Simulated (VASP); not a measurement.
# CuPd in VASP: convergence with ENAUG

CuPd:

```
Pd Cu
1.0
     1.35458    0.78207    4.21895
    -1.35458    0.78207    4.21895
     0.00000   -1.56413    4.21895
Pd Cu
1 1
Direct
  0.50290 0.50184 0.49573
  0.99755 0.00260 0.99684
```

The cell comes from a database or a generator and needn't be the stable form of this composition.

The cell isn't the ideal one: atoms moved at random, drawn with an rms of 0.02 Å.

```yaml
Program: VASP 6.6.1
Task: single point
Functional: PBE
Potentials_or_basis: VASP PAW PBE potentials, release 64 (Pd, Cu)
Cutoff: 520 eV
k_mesh: 8 × 8 × 8
Occupations: methfessel-paxton, width 0.1 eV
Spin: no spin polarisation
```

These are the settings of the first run; the series varies ENAUG, with any setting tied to it.

Hardware: 1 thread of Intel(R) Xeon(R) 6975P-C (Granite Rapids), on a shared host.

Q: The values tried are 300, 400, 500, 700, 900, 1200, 1600, loosest first. From which on does the largest force stay within 0.005 eV/Å of the tightest run that finished?

A: From 400 on.

| ENAUG | energy less the tightest run, at zero smearing (meV/atom) | pressure (GPa) | largest force (eV/Å) | SCF cycles | CPU time (s) | peak memory (GiB) |
| --- | --- | --- | --- | --- | --- | --- |
| 300 | -1.80 | 5.20 | 0.148 | 15 | 55 | 0.21 |
| 400 | -0.83 | 5.22 | 0.136 | 15 | 56 | 0.21 |
| 500 | -0.81 | 5.16 | 0.143 | 15 | 63 | 0.21 |
| 700 | -0.16 | 5.15 | 0.138 | 15 | 57 | 0.22 |
| 900 | -0.03 | 5.15 | 0.139 | 15 | 56 | 0.23 |
| 1200 | -0.03 | 5.14 | 0.141 | 15 | 57 | 0.24 |
| 1600 | 0.00 | 5.14 | 0.140 | 15 | 56 | 0.26 |

Against the tightest run, the energy stays within 1 meV/atom from 400 on; the pressure stays within 0.1 GPa from 300 on. The tightest run that finished is the yardstick and may itself not be fully converged.
